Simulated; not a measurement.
## BaAlSiH: input, output and frames of a trajectory

Computed with DFT PBEsol, scalar-relativistic, plane waves, PAW. Settings: plane waves to 420 eV, k-mesh 2×2×2 (shifted by 0.5, 0.5, 0.5 steps), Fermi–Dirac smearing 0.22 eV. The mesh is coarse. No spin polarisation.

16 atoms, starting at 1.10 times the perfect crystal's volume (space group P3m1, the cell as given, not relaxed at this level); constant energy, velocities drawn at 2600 K, fixed cell; 39 steps of 1 fs. The run is short and not equilibrated. The time step is on the long side.

The calculation finished and met its thresholds.

It took 2 min on 4 threads of Arm Neoverse N1, on a shared host, peak memory 0.81 GiB.

Command:
```bash
dft run input.yaml --threads 4 --pin off --max-ram 5120MiB --backend cpu --events-out ev --progress --plain --runs-dir out
```

Input:
```yaml
crystal:
  lattice:
    - [4.4741368851, 0.0, -5.4324277862]
    - [4.4741368851, 0.0, 5.4324277862]
    - [0.0, -7.7494324051, 0.0]
  atoms:
    - { symbol: Ba, position: [0.749782, 0.750218, 0.5] }
    - { symbol: Ba, position: [0.499782, 0.500218, 1.0] }
    - { symbol: Ba, position: [0.249782, 0.250218, 0.5] }
    - { symbol: Ba, position: [0.999782, 0.000218, 1.0] }
    - { symbol: Al, position: [0.267376, 0.732624, 0.3333333333] }
    - { symbol: Al, position: [0.017376, 0.482624, 0.8333333333] }
    - { symbol: Al, position: [0.767376, 0.232624, 0.3333333333] }
    - { symbol: Al, position: [0.517376, 0.982624, 0.8333333333] }
    - { symbol: Si, position: [0.9788465, 0.5211535, 0.1666666667] }
    - { symbol: Si, position: [0.7288465, 0.2711535, 0.6666666667] }
    - { symbol: Si, position: [0.4788465, 0.0211535, 0.1666666667] }
    - { symbol: Si, position: [0.2288465, 0.7711535, 0.6666666667] }
    - { symbol: H, position: [0.432545, 0.567455, 0.3333333333] }
    - { symbol: H, position: [0.182545, 0.317455, 0.8333333333] }
    - { symbol: H, position: [0.932545, 0.067455, 0.3333333333] }
    - { symbol: H, position: [0.682545, 0.817455, 0.8333333333] }
basis:
  ecutwfc: 420
kpoints:
  mp_grid: { grid: [2, 2, 2], shift: [0.5, 0.5, 0.5] }
hamiltonian:
  xc: pbesol
scf:
  occupations: { method: fermi_dirac, width: 0.2241 }
  lower_state_search: "off"
  convergence: { dr2_threshold: 1.0e-07 }
output:
  forces: true
  stress: true
md:
  timestep: 1.0
  n_steps: 39
  ensemble: nve
  temperature: 2600.0
  initial_velocities: maxwell_boltzmann
  seed: 23816
```

Output (its end):
```
...
SCF converged after 6 iterations
Free energy (F): -28101.303623 eV
Harris-Foulkes:  -28101.303623 eV  (|F-HF|=8.35e-9)
Internal energy: -28100.829266 eV  (E = F + TS)
E sigma→0 (E₀):  -28101.066444 eV
Entropy (-TS):   -0.474357 eV (-29.647 meV/atom)
Fermi energy:    6.300951 eV
--- Per-component energies (eV) ---
  E_band       = -231.947006
  E_kinetic    = 962.209055
  E_local      = -1474.850252  (includes V_loc(G=0)·N_el)
  E_nonlocal   = 382.510871
  E_hartree    = 476.131117
  E_xc         = -1070.436462
  E_vxc        = -881.264170  (∫ρ·V_xc dr)
  E_paw        = -24376.607410  (= ΣΔE_a)
  E_vpaw       = -172.810194  (= ΣTr[D̂ρ^β])
  E_aug_tail   = -0.004556  (compensation charges beyond the density's cutoff)
  E_ewald      = -3000.590160
  E_core_change = 0.808531  (= ΣΔE_core)
  E_smearing   = -0.474357  (= −TS)
  E_closure    = -0.000000  (closes the sum)
  Σ components = -28101.303623   (vs F -28101.303623, Δ=0.00e0)
--- Forces (eV/Å), atoms counted from 1 ---
  atom   1  Ba    -0.14011292    -0.03013262     0.33504774
  atom   2  Ba    -0.03497139    -1.31709595    -0.52319449
  atom   3  Ba     0.46755628     0.00153889     0.45596767
  atom   4  Ba    -0.16592793    -0.14294260     0.76251652
  atom   5  Al     0.36544834    -0.20199288     1.33385439
  atom   6  Al    -0.35804260    -0.67214286     1.04191479
  atom   7  Al    -0.54665397     0.57303862    -1.21594585
  atom   8  Al     1.46963939     0.17836985    -0.22600790
  atom   9  Si     0.85795641     0.56763499    -0.16339805
  atom  10  Si    -0.63671217    -0.12808667     0.03941919
  atom  11  Si    -0.54526932     0.78158758    -0.68790111
  atom  12  Si    -0.95654008    -0.04230304    -1.80286172
  atom  13  H      0.16516521    -0.01073494    -0.16594781
  atom  14  H      0.13650046    -0.06417156     0.36673511
  atom  15  H     -0.07009542     0.38925509    -0.19965057
  atom  16  H     -0.00796095     0.11816096     0.64944154
  max |Σ_I F_I| component: 2.07e-5 eV/Å
--- Stress (GPa, compression-positive) ---
       -3.481190       0.175905      -0.295325
        0.175905      -3.507355      -0.554084
       -0.295324      -0.554085      -4.188471
  P = ⅓ Tr σ = -3.7257 GPa (-37.257 kbar)
--- MD trajectory: 39 steps, t = 0.0 → 39.0 fs ---
  final state: T = 1257.0 K   F+E_penalty+E_count = -28101.30362288 eV   E_kin = 2.437267 eV
  conserved energy: peak-to-peak 4.075e-3 eV (2.547e-4 eV/atom) over 39.0 fs
```

Frames along the run (Å, eV/Å; dE is the potential energy from the first frame):

```xyz
16
Lattice="4.474 0.000 -5.432 4.474 0.000 5.432 0.000 -7.749 0.000" Properties=species:S:1:pos:R:3:forces:R:3 pbc="T T T" time_fs=0.00 dE_eV=0.0000 T_K=2600
Ba    6.711   -3.875    0.002    0.000    0.067   -0.047
Ba    4.474   -7.749    0.002    0.000    0.067   -0.047
Ba    2.237   -3.875    0.002    0.000    0.067   -0.047
Ba    4.474   -7.749   -5.430    0.000    0.067   -0.047
Al    4.474   -2.583    2.527    0.000    0.034   -0.128
Al    2.237   -6.458    2.527    0.000    0.034   -0.128
Al    4.474   -2.583   -2.905    0.000    0.034   -0.128
Al    6.711   -6.458    2.527    0.000    0.034   -0.128
Si    6.711   -1.292   -2.486    0.000   -0.073    0.051
Si    4.474   -5.166   -2.486    0.000   -0.073    0.051
Si    2.237   -1.292   -2.486    0.000   -0.073    0.051
Si    4.474   -5.166    2.946    0.000   -0.073    0.051
H     4.474   -2.583    0.733    0.000   -0.027    0.124
H     2.237   -6.458    0.733    0.000   -0.027    0.124
H     4.474   -2.583   -4.700    0.000   -0.027    0.124
H     6.711   -6.458    0.733    0.000   -0.027    0.124
16
Lattice="4.474 0.000 -5.432 4.474 0.000 5.432 0.000 -7.749 0.000" Properties=species:S:1:pos:R:3:forces:R:3 pbc="T T T" time_fs=3.00 dE_eV=0.1441 T_K=2526
Ba    6.721   -3.880    0.005    0.068    0.128   -0.020
Ba    4.473   -7.721    0.004    0.069   -0.024   -0.128
Ba    2.222   -3.867    0.003    0.016    0.128   -0.050
Ba    4.473   -7.761   -5.454   -0.040    0.108    0.058
Al    4.461   -2.582    2.500    0.082   -0.017    0.011
Al    2.254   -6.424    2.493    0.014   -0.212    0.830
Al    4.501   -2.605   -2.853   -0.160    0.033   -0.036
Al    6.657   -6.469    2.539    0.521   -0.076   -0.426
Si    6.679   -1.318   -2.479    0.339    0.148    0.086
Si    4.500   -5.184   -2.479   -0.228   -0.023    0.038
Si    2.252   -1.323   -2.462   -0.163    0.111    0.040
Si    4.521   -5.186    2.992   -0.339    0.151   -0.057
H     4.512   -2.574    0.709   -0.080   -0.051    0.164
H     2.276   -6.477    0.843   -0.027    0.020   -0.730
H     4.468   -2.469   -4.579    0.003   -0.279   -0.251
H     6.739   -6.417    0.648   -0.076   -0.143    0.472
16
Lattice="4.474 0.000 -5.432 4.474 0.000 5.432 0.000 -7.749 0.000" Properties=species:S:1:pos:R:3:forces:R:3 pbc="T T T" time_fs=6.00 dE_eV=0.4932 T_K=2347
Ba    6.731   -3.886    0.008    0.121    0.177    0.014
Ba    4.472   -7.693    0.005    0.123   -0.120   -0.208
Ba    2.207   -3.860    0.003    0.041    0.174   -0.065
Ba    4.472   -7.773   -5.478   -0.082    0.132    0.145
Al    4.447   -2.580    2.473    0.160   -0.061    0.214
Al    2.270   -6.392    2.462    0.016   -0.351    1.720
Al    4.526   -2.626   -2.800   -0.358   -0.038   -0.021
Al    6.604   -6.480    2.550    1.079   -0.266   -0.568
Si    6.649   -1.345   -2.472    0.710    0.374    0.108
Si    4.524   -5.201   -2.472   -0.393    0.042    0.017
Si    2.265   -1.355   -2.437   -0.314    0.267    0.028
Si    4.567   -5.206    3.039   -0.785    0.405   -0.160
H     4.544   -2.570    0.698   -0.143   -0.064    0.144
H     2.313   -6.495    0.891   -0.027    0.016   -1.462
H     4.462   -2.377   -4.480   -0.005   -0.450   -0.518
H     6.760   -6.388    0.603   -0.141   -0.237    0.612
16
Lattice="4.474 0.000 -5.432 4.474 0.000 5.432 0.000 -7.749 0.000" Properties=species:S:1:pos:R:3:forces:R:3 pbc="T T T" time_fs=10.00 dE_eV=0.8462 T_K=2164
Ba    6.744   -3.893    0.012    0.179    0.204    0.088
Ba    4.471   -7.656    0.007    0.209   -0.294   -0.318
Ba    2.187   -3.849    0.004    0.063    0.208   -0.086
Ba    4.471   -7.789   -5.509   -0.105    0.118    0.252
Al    4.431   -2.579    2.438    0.248   -0.109    0.569
Al    2.292   -6.350    2.428    0.062   -0.573    1.095
Al    4.559   -2.656   -2.731   -0.692   -0.143   -0.361
Al    6.539   -6.497    2.561    1.837   -0.633   -0.694
Si    6.611   -1.378   -2.462    1.204    0.683    0.090
Si    4.555   -5.225   -2.462   -0.514    0.123   -0.022
Si    2.283   -1.395   -2.403   -0.474    0.412   -0.013
Si    4.624   -5.230    3.099   -1.511    0.796   -0.275
H     4.566   -2.573    0.702   -0.181   -0.068    0.012
H     2.357   -6.515    0.779   -0.137    0.144   -0.512
H     4.453   -2.318   -4.415   -0.004   -0.600   -0.452
H     6.768   -6.382    0.625   -0.184   -0.269    0.626
16
Lattice="4.474 0.000 -5.432 4.474 0.000 5.432 0.000 -7.749 0.000" Properties=species:S:1:pos:R:3:forces:R:3 pbc="T T T" time_fs=13.00 dE_eV=1.1586 T_K=2004
Ba    6.754   -3.898    0.014    0.216    0.186    0.162
Ba    4.471   -7.628    0.008    0.283   -0.453   -0.395
Ba    2.172   -3.841    0.004    0.066    0.215   -0.085
Ba    4.469   -7.801   -5.532   -0.097    0.059    0.336
Al    4.419   -2.578    2.413    0.296   -0.138    0.854
Al    2.309   -6.321    2.407    0.094   -0.726    0.480
Al    4.581   -2.678   -2.680   -0.971   -0.214   -0.742
Al    6.497   -6.511    2.567    2.349   -0.946   -0.722
Si    6.588   -1.401   -2.454    1.535    0.902    0.048
Si    4.577   -5.242   -2.455   -0.554    0.166   -0.039
Si    2.294   -1.424   -2.378   -0.560    0.483   -0.060
Si    4.662   -5.245    3.144   -2.064    1.103   -0.326
H     4.565   -2.582    0.707   -0.169   -0.065   -0.126
H     2.377   -6.516    0.632   -0.267    0.277    0.358
H     4.446   -2.332   -4.412    0.015   -0.633   -0.240
H     6.757   -6.403    0.703   -0.173   -0.217    0.498
16
Lattice="4.474 0.000 -5.432 4.474 0.000 5.432 0.000 -7.749 0.000" Properties=species:S:1:pos:R:3:forces:R:3 pbc="T T T" time_fs=16.00 dE_eV=1.5125 T_K=1821
Ba    6.765   -3.903    0.017    0.238    0.143    0.234
Ba    4.470   -7.600    0.009    0.297   -0.588   -0.449
Ba    2.158   -3.833    0.005    0.066    0.214   -0.062
Ba    4.468   -7.813   -5.556   -0.080   -0.044    0.421
Al    4.408   -2.577    2.392    0.334   -0.162    1.068
Al    2.326   -6.294    2.387    0.085   -0.789    0.297
Al    4.600   -2.701   -2.632   -1.226   -0.303   -1.064
Al    6.462   -6.529    2.571    2.702   -1.230   -0.507
Si    6.568   -1.420   -2.445    1.799    1.085   -0.001
Si    4.597   -5.258   -2.448   -0.574    0.190   -0.031
Si    2.303   -1.452   -2.354   -0.620    0.538   -0.117
Si    4.693   -5.257    3.187   -2.517    1.364   -0.351
H     4.550   -2.596    0.701   -0.136   -0.056   -0.207
H     2.375   -6.495    0.512   -0.303    0.301    0.731
H     4.440   -2.399   -4.430    0.038   -0.542   -0.062
H     6.731   -6.443    0.822   -0.102   -0.121    0.099
16
Lattice="4.474 0.000 -5.432 4.474 0.000 5.432 0.000 -7.749 0.000" Properties=species:S:1:pos:R:3:forces:R:3 pbc="T T T" time_fs=20.00 dE_eV=1.9676 T_K=1587
Ba    6.779   -3.910    0.021    0.224    0.073    0.297
Ba    4.470   -7.564    0.010    0.181   -0.692   -0.489
Ba    2.138   -3.822    0.005    0.088    0.211    0.000
Ba    4.467   -7.828   -5.586   -0.068   -0.205    0.517
Al    4.395   -2.578    2.368    0.375   -0.187    1.129
Al    2.350   -6.262    2.363    0.026   -0.780    0.355
Al    4.619   -2.733   -2.573   -1.455   -0.417   -1.344
Al    6.430   -6.559    2.574    2.777   -1.438    0.414
Si    6.552   -1.441   -2.435    1.999    1.238   -0.069
Si    4.620   -5.279   -2.439   -0.602    0.193    0.013
Si    2.313   -1.486   -2.321   -0.668    0.604   -0.211
Si    4.722   -5.266    3.244   -2.817    1.522   -0.418
H     4.512   -2.622    0.668   -0.072   -0.028   -0.112
H     2.335   -6.428    0.450   -0.144    0.152    0.819
H     4.437   -2.558   -4.460    0.057   -0.252    0.098
H     6.685   -6.511    0.980    0.098    0.005   -1.000
16
Lattice="4.474 0.000 -5.432 4.474 0.000 5.432 0.000 -7.749 0.000" Properties=species:S:1:pos:R:3:forces:R:3 pbc="T T T" time_fs=23.00 dE_eV=2.1968 T_K=1469
Ba    6.789   -3.915    0.025    0.171    0.013    0.312
Ba    4.470   -7.537    0.010    0.048   -0.747   -0.516
Ba    2.123   -3.814    0.005    0.138    0.209    0.059
Ba    4.465   -7.840   -5.609   -0.087   -0.295    0.574
Al    4.387   -2.579    2.355    0.389   -0.199    1.055
Al    2.367   -6.241    2.346   -0.039   -0.741    0.529
Al    4.628   -2.759   -2.534   -1.506   -0.451   -1.460
Al    6.416   -6.587    2.577    2.687   -1.387    0.721
Si    6.546   -1.453   -2.427    2.016    1.265   -0.123
Si    4.636   -5.294   -2.432   -0.643    0.179    0.053
Si    2.317   -1.509   -2.298   -0.685    0.657   -0.304
Si    4.734   -5.267    3.285   -2.763    1.453   -0.563
H     4.476   -2.645    0.631   -0.007    0.004    0.058
H     2.288   -6.361    0.485    0.054   -0.034    0.697
H     4.441   -2.705   -4.475    0.053    0.014    0.196
H     6.659   -6.563    1.011    0.174    0.061   -1.287
16
Lattice="4.474 0.000 -5.432 4.474 0.000 5.432 0.000 -7.749 0.000" Properties=species:S:1:pos:R:3:forces:R:3 pbc="T T T" time_fs=26.00 dE_eV=2.2898 T_K=1420
Ba    6.800   -3.920    0.028    0.090   -0.055    0.304
Ba    4.470   -7.511    0.010   -0.092   -0.824   -0.554
Ba    2.108   -3.805    0.006    0.222    0.192    0.118
Ba    4.464   -7.852   -5.631   -0.134   -0.340    0.623
Al    4.380   -2.580    2.345    0.386   -0.206    0.978
Al    2.385   -6.222    2.331   -0.091   -0.690    0.957
Al    4.631   -2.786   -2.499   -1.445   -0.408   -1.520
Al    6.410   -6.619    2.583    2.606   -1.191    0.102
Si    6.547   -1.460   -2.419    1.920    1.214   -0.172
Si    4.649   -5.309   -2.425   -0.700    0.154    0.090
Si    2.320   -1.531   -2.275   -0.688    0.712   -0.415
Si    4.738   -5.264    3.324   -2.511    1.239   -0.803
H     4.440   -2.668    0.599    0.072    0.036    0.206
H     2.247   -6.298    0.578    0.219   -0.208    0.292
H     4.449   -2.851   -4.472    0.025    0.253    0.282
H     6.646   -6.610    0.938    0.122    0.121   -0.488
16
Lattice="4.474 0.000 -5.432 4.474 0.000 5.432 0.000 -7.749 0.000" Properties=species:S:1:pos:R:3:forces:R:3 pbc="T T T" time_fs=29.00 dE_eV=2.4656 T_K=1329
Ba    6.811   -3.925    0.032    0.005   -0.114    0.288
Ba    4.469   -7.485    0.009   -0.219   -0.924   -0.590
Ba    2.094   -3.797    0.006    0.324    0.144    0.177
Ba    4.462   -7.865   -5.652   -0.191   -0.345    0.662
Al    4.375   -2.582    2.338    0.373   -0.210    0.958
Al    2.402   -6.206    2.319   -0.073   -0.640    1.824
Al    4.631   -2.814   -2.469   -1.292   -0.279   -1.546
Al    6.413   -6.655    2.588    2.417   -0.904   -0.443
Si    6.554   -1.464   -2.412    1.731    1.100   -0.204
Si    4.661   -5.323   -2.417   -0.754    0.116    0.118
Si    2.320   -1.550   -2.254   -0.677    0.760   -0.523
Si    4.734   -5.258    3.360   -2.144    0.935   -1.089
H     4.409   -2.687    0.584    0.145    0.058    0.269
H     2.223   -6.251    0.693    0.266   -0.308   -0.565
H     4.460   -2.975   -4.446   -0.021    0.422    0.342
H     6.645   -6.646    0.824    0.109    0.190    0.323
16
Lattice="4.474 0.000 -5.432 4.474 0.000 5.432 0.000 -7.749 0.000" Properties=species:S:1:pos:R:3:forces:R:3 pbc="T T T" time_fs=32.00 dE_eV=2.6752 T_K=1222
Ba    6.822   -3.930    0.036   -0.061   -0.140    0.280
Ba    4.469   -7.460    0.009   -0.288   -1.032   -0.601
Ba    2.080   -3.788    0.006    0.411    0.090    0.244
Ba    4.461   -7.877   -5.674   -0.228   -0.317    0.694
Al    4.370   -2.585    2.334    0.360   -0.212    1.016
Al    2.419   -6.191    2.313   -0.032   -0.607    2.593
Al    4.626   -2.844   -2.444   -1.081   -0.074   -1.551
Al    6.424   -6.694    2.593    2.134   -0.568   -0.573
Si    6.566   -1.464   -2.406    1.484    0.946   -0.213
Si    4.670   -5.337   -2.409   -0.773    0.057    0.126
Si    2.319   -1.567   -2.234   -0.651    0.792   -0.610
Si    4.723   -5.248    3.393   -1.750    0.603   -1.366
H     4.391   -2.701    0.591    0.192    0.058    0.226
H     2.221   -6.231    0.759    0.218   -0.328   -1.315
H     4.468   -3.064   -4.391   -0.063    0.504    0.347
H     6.652   -6.666    0.734    0.127    0.228    0.704
16
Lattice="4.474 0.000 -5.432 4.474 0.000 5.432 0.000 -7.749 0.000" Properties=species:S:1:pos:R:3:forces:R:3 pbc="T T T" time_fs=36.00 dE_eV=2.6506 T_K=1234
Ba    6.836   -3.937    0.041   -0.113   -0.102    0.299
Ba    4.469   -7.428    0.007   -0.220   -1.184   -0.572
Ba    2.061   -3.777    0.007    0.463    0.049    0.356
Ba    4.458   -7.894   -5.702   -0.216   -0.235    0.736
Al    4.366   -2.590    2.334    0.356   -0.206    1.199
Al    2.441   -6.175    2.317   -0.209   -0.618    1.844
Al    4.614   -2.883   -2.419   -0.772    0.281   -1.469
Al    6.449   -6.748    2.596    1.742   -0.121   -0.448
Si    6.589   -1.461   -2.398    1.122    0.723   -0.192
Si    4.678   -5.355   -2.399   -0.720   -0.051    0.091
Si    2.314   -1.585   -2.210   -0.597    0.801   -0.677
Si    4.700   -5.232    3.431   -1.268    0.201   -1.662
H     4.393   -2.714    0.629    0.197    0.024    0.017
H     2.249   -6.247    0.689    0.233   -0.240   -0.495
H     4.471   -3.115   -4.272   -0.079    0.483    0.171
H     6.679   -6.662    0.709    0.079    0.195    0.803
16
Lattice="4.474 0.000 -5.432 4.474 0.000 5.432 0.000 -7.749 0.000" Properties=species:S:1:pos:R:3:forces:R:3 pbc="T T T" time_fs=39.00 dE_eV=2.6054 T_K=1257
Ba    6.846   -3.942    0.046   -0.140   -0.030    0.335
Ba    4.468   -7.404    0.005   -0.035   -1.317   -0.523
Ba    2.047   -3.768    0.008    0.468    0.002    0.456
Ba    4.456   -7.907   -5.722   -0.166   -0.143    0.763
Al    4.364   -2.595    2.339    0.365   -0.202    1.334
Al    2.457   -6.165    2.328   -0.358   -0.672    1.042
Al    4.603   -2.911   -2.406   -0.547    0.573   -1.216
Al    6.474   -6.789    2.597    1.470    0.178   -0.226
Si    6.610   -1.455   -2.393    0.858    0.568   -0.163
Si    4.682   -5.369   -2.390   -0.637   -0.128    0.039
Si    2.308   -1.596   -2.195   -0.545    0.782   -0.688
Si    4.678   -5.220    3.453   -0.957   -0.042   -1.803
H     4.414   -2.720    0.661    0.165   -0.011   -0.166
H     2.293   -6.283    0.578    0.136   -0.064    0.367
H     4.465   -3.105   -4.166   -0.070    0.389   -0.200
H     6.708   -6.640    0.769   -0.008    0.118    0.649
```